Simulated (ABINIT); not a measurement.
# Sc3InC in ABINIT: convergence with smearing width

Crystal: Sc3InC.

```
CELL_PARAMETERS angstrom
4.55062 0.00000 0.00000
0.00000 4.55062 0.00000
0.00000 0.00000 4.55062
ATOMIC_POSITIONS crystal
In 0.00268 0.99776 0.00571
Sc 0.49487 0.49478 0.98797
Sc 0.00301 0.51426 0.49643
Sc 0.50305 0.99356 0.49086
C 0.48556 0.49437 0.50204
```

The cell comes from a database or a generator and needn't be the stable form of this composition.

The cell isn't the ideal one: atoms moved at random, drawn with an rms of 0.05 Å.

- Program: ABINIT 10.8.3 (patched build)
- Task: single point
- Functional: PBEsol
- Potentials or basis: PseudoDojo NC SR PBEsol v0.4.1 standard
- Cutoff: 1116 eV
- k mesh: 3 × 3 × 3
- Occupations: gaussian, width 0.272 eV
- Spin: no spin polarisation

These are the settings of the first run; the series varies smearing width, with any setting tied to it.

Hardware: 1 thread of Intel(R) Xeon(R) Platinum 8175M CPU @ 2.50GHz (Skylake/Cascade Lake), with other jobs on the host.

```
smearing width  energy less the tightest run, at zero smearing (meV/atom)  largest force (eV/Å)  SCF cycles  CPU time (s)  peak memory (GiB)
      0.272 eV                                                       0.83                 0.682          30           470               0.13
        0.2 eV                                                      -0.44                 0.681          33           520               0.14
      0.136 eV                                                      -0.55                 0.680          28           450               0.14
        0.1 eV                                                      -0.38                 0.679          28           440               0.14
       0.05 eV                                                      -0.13                 0.675          29           480               0.14
      0.025 eV                                                      -0.03                 0.670          23           380               0.13
       0.01 eV                                                       0.00                 0.663          36           580               0.14
```

Against the tightest run, the energy stays within 1 meV/atom from 0.272 eV on. Not settled before the last step: the largest force (to 0.005 eV/Å). The tightest run that finished is the yardstick and may itself not be fully converged.

Caveat, for the tightest run too: the k mesh is coarse (spacing up to 0.46 Å⁻¹), so the values aren't converged.
